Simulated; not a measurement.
Write the native input for the program that does the following.

```
Task                                : band structure
Functional                          : PBE
Potentials or basis                 : built-in PAW
Cutoff                              : 420 eV (not typed: the program's choice for these potentials)
k mesh                              : 7 × 7 × 7
Occupations                         : fermi-dirac, width 0.05 eV
Spin                                : spin-orbit coupling, no magnetisation
Path                                : [["G", "X", "S", "R", "A", "Z", "G", "Y", "X1", "A1", "T", "Y"], ["Z", "T"]]
Points for each segment of the path : 14
```

The system is SnS.

```
CELL_PARAMETERS angstrom
2.07400 -5.74000 0.00000
2.07400 5.74000 0.00000
0.00000 0.00000 4.17700
ATOMIC_POSITIONS crystal
Sn 0.12000 0.88000 0.75000
Sn 0.88000 0.12000 0.25000
S 0.34900 0.65100 0.75000
S 0.65100 0.34900 0.25000
```

Measurements of this composition are mostly on another form, of space group No. 62.

These files were run (other wordings do the same):

input.yaml

```yaml
crystal:
  lattice:
    - [2.074, -5.74, 0.0]
    - [2.074, 5.74, 0.0]
    - [0.0, 0.0, 4.177]
  atoms:
    - { symbol: Sn, position: [0.12, 0.88, 0.75] }
    - { symbol: Sn, position: [0.88, 0.12, 0.25] }
    - { symbol: S, position: [0.349, 0.651, 0.75] }
    - { symbol: S, position: [0.651, 0.349, 0.25] }
hamiltonian:
  xc: pbe
  pseudopotentials: { kind: paw_fr }
magnetization:
  noncollinear: true
  spin_orbit: true
kpoints:
  mp_grid: { grid: [7, 7, 7] }
  band_path:
    path:
      - [[0.0, 0.0, 0.0], [0.2826387658, 0.2826387658, 0.0], [0.0, 0.5, 0.0], [0.0, 0.5, 0.5], [0.2826387658, 0.2826387658, 0.5], [0.0, 0.0, 0.5], [0.0, 0.0, 0.0], [-0.5, 0.5, 0.0], [-0.2826387658, 0.7173612342, 0.0], [-0.2826387658, 0.7173612342, 0.5], [-0.5, 0.5, 0.5], [-0.5, 0.5, 0.0]]
      - [[0.0, 0.0, 0.5], [-0.5, 0.5, 0.5]]
    npoints: 14
scf:
  occupations: { method: fermi_dirac, width: 0.05 }
  n_extra_bands: 10
output:
  forces: true
  stress: true
  eigenvalues: true
  fatbands: true
```

Potentials or basis: built-in PAW.

Launch:

```sh
$ dft run input.yaml --threads 2 --pin off --max-ram 5120MiB --backend cpu --events-out ev --progress --plain --runs-dir out
```

It gave:

```yaml
Pressure: -1.4 GPa
Largest_force: 0.433 eV/Å
Band_gap_on_the_k_mesh: 0.83 eV, indirect (least direct gap 0.94 eV)
Band_gap_along_the_path: 0.62 eV, direct
```

Caveat: the k mesh misses the band edges, so the gap on the mesh is wider than the one along the path; the cell was measured hot, at 905 K.

Wall time 2.2 min on 2 threads of Arm Neoverse V1, with other jobs on the host, peak memory 1 GiB.
